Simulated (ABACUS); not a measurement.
Crystal: MgTl.

```xyz
2
Lattice="3.6280 0.0000 0.0000 0.0000 3.6280 0.0000 0.0000 0.0000 3.6280" Properties=species:S:1:pos:R:3 pbc="T T T"
Tl    1.8140    1.8140    1.8140
Mg    0.0000    0.0000    0.0000
```

```yaml
Program: ABACUS 3.10.1
Task: single point
Functional: PBE
Potentials_or_basis: PseudoDojo NC SR 0.4.1 PBE standard
Cutoff: 1143 eV
Density_cutoff: 4572 eV
Basis: plane waves
k_mesh: 7 × 7 × 7
Occupations: fermi-dirac, width 0.05 eV
Spin: no spin polarisation
```

On this cell: pressure 1.3 GPa; largest force zero by symmetry; band gap on the k mesh none (metal or under the smearing width).

The same run follows on a disturbed copy (atoms moved at random, drawn with an rms of 0.05 Å):

```
CELL_PARAMETERS angstrom
3.62800 0.00000 0.00000
0.00000 3.62800 0.00000
0.00000 0.00000 3.62800
ATOMIC_POSITIONS crystal
Tl 0.49819 0.50167 0.49561
Mg 0.99246 0.00681 0.00987
```

Question: What changes?

Answer: The energy (extrapolated to zero smearing) moves by +1.7 meV/atom; pressure 1.3 GPa; largest force 0.103 eV/Å; band gap on the k mesh none (metal or under the smearing width).

Forces on the atoms (eV/Å):
```
Tl  -0.037  0.034  0.090
Mg   0.037 -0.034 -0.090
```

Cost: of two timed runs behind this (PBE single point; inputs of 2 atoms), the shorter needed 11 s of wall time and the longer 89 s, on 4 MPI ranks of Intel Xeon Platinum 8259CL (Skylake/Cascade Lake). Launch command: `OMP_NUM_THREADS=1 mpirun -np 4 abacus > log`. The hosts were shared with other jobs, which can slow a run.
